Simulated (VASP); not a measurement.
Input of a VASP 6.6.1 run:

The input INCAR:

```
SYSTEM = Mg3ZnO4
PREC = Accurate ; ENCUT = 520
EDIFF = 1E-6 ; ISMEAR = -1
SIGMA = 0.1034 ; LREAL = Auto
LASPH = .TRUE. ; NELM = 100
ALGO = Normal ; ISIF = 2
LWAVE = .FALSE. ; LCHARG = .FALSE.
GGA = PS ; NBANDS = 56
```

File KPOINTS:

```
Automatic mesh
0
Gamma
  2 2 2
  0.5 0.5 0.5
```

POSCAR

```
Mg3ZnO4
1.0
   -6.1255658081      0.0000000000      0.0000000000
   -3.0627829041      4.3329859144      3.0679236749
   -3.0627829041      4.3329859144     -3.0679236749
Mg Zn O
6 2 8
Direct
    0.5396705280      0.4997111250      0.4891515403
    0.4661237755     -0.0276386067      0.0396192595
    0.4769784539      0.0053589910      0.5256623522
    0.4902502742      0.4785477667      0.0220315204
    0.0055105960      0.5163076864     -0.0224775558
   -0.0322591237      0.0040924003      0.4993260375
    0.0330074419      0.4882007322      0.4893621040
   -0.0206377154      0.0175093747     -0.0079453002
    0.2413638271      0.7561834665      0.7683594539
    0.2901419780      0.2301104708      0.2152512354
    0.2564257268      0.7316503236      0.2988106768
    0.2402020924      0.2386933279      0.7564001447
    0.7506736312      0.7579350560      0.2429913457
    0.7849947637      0.2956999355      0.6932081949
    0.7520184604      0.2529930885      0.2328367853
    0.7152482266      0.7492836454      0.7870913005
```

Potentials or basis: VASP PAW PBE potentials, release 64 (Mg, Zn, O).

Command:

```sh
$ cat potpaw_PBE.64/Mg/POTCAR potpaw_PBE.64/Zn/POTCAR potpaw_PBE.64/O/POTCAR > POTCAR
$ mpirun -np 1 vasp_std > vasp.out
```

What does it give for the largest force?

2.023 eV/Å.

Predict the pressure.

-5.2 GPa.

What does it give for the band gap on the k mesh?

3.57 eV, direct.

Forces on the atoms (eV/Å):
```
Mg   0.785  0.614  0.218
Mg  -0.447 -0.956  0.546
Mg   0.103 -1.096 -0.303
Mg  -0.659 -0.201  1.421
Mg   0.119  0.073 -0.341
Mg  -0.887 -0.005 -0.409
Zn   0.120  0.440  0.723
Zn   0.392 -0.383 -0.161
O    0.199 -0.475 -0.035
O    0.576  1.584 -0.224
O    0.861 -0.420 -0.160
O   -1.142  0.411  0.024
O   -0.143 -0.071  0.155
O    1.143 -0.325 -1.638
O   -0.386  0.760 -0.868
O   -0.633  0.048  1.053
```

Caveat: the k mesh is coarse (spacing up to 0.63 Å⁻¹), so the values aren't converged; the PAW data sets were made with another functional, which shifts forces and pressure a little. A k mesh can miss the band edges.

Time and hardware: the PBEsol single point behind this (16 atoms in its input) took 3.3 min (wall time) on one MPI rank of Intel Xeon Platinum 8488C (Sapphire Rapids). The host was shared with other jobs, which can slow a run.
